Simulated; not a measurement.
NbN, DFT, PBEsol, all-electron LAPW, scalar-relativistic, run on 1 thread of Intel(R) Xeon(R) Platinum 8488C (Sapphire Rapids) on a shared host.

The cell is COD entry 1538667, as deposited and not checked against the literature; nothing was relaxed. The listed cell was then made from it by scaling, straining or moving an atom.

Command: `dft run input.yaml --threads 1 --pin off --max-ram 3072MiB --backend cpu --events-out ev --progress --plain --runs-dir out`

```yaml
crystal:
  lattice:
    - [0.0, 2.1945, 2.216445]
    - [2.1945, 0.0, 2.216445]
    - [2.1945, 2.1945, 0.0]
  atoms:
    - { symbol: Nb, position: [0.5, 0.5, 0.5] }
    - { symbol: "N", position: [0.0, 0.0, 0.0] }
kpoints:
  mp_grid: { grid: [14, 14, 14] }
  band_path:
    path:
      - [0.0, 0.0, 0.0]
      - [0.0, 0.5, 0.5]
      - [0.25, 0.75, 0.5]
      - [0.0, 0.5, 0.0]
      - [0.0, 0.0, 0.0]
      - [0.5, 0.5, 0.0]
      - [0.3725370062, 0.6274629938, 0.0]
      - [-0.3725370062, 0.3725370062, 0.0]
      - [0.0, 0.0, 0.0]
    npoints: 5
scf:
  occupations: { method: fermi_dirac, width: 0.08 }
hamiltonian:
  xc: pbesol
  pseudopotentials: { kind: all_electron, lapw: { basis_error: 0.001 } }
output:
  forces: true
  stress: true
  eigenvalues: true
```

(1) How large is the problem that the program sets up?

(2) Estimate the wall time and the peak memory.

Answers

(1) 244 irreducible k-points, 283 plane waves at Γ, 23 bands.

(2) 37 s of wall time for 9 SCF iterations, with a peak of 0.72 GiB. Times on shared machines scatter by tens of per cent.
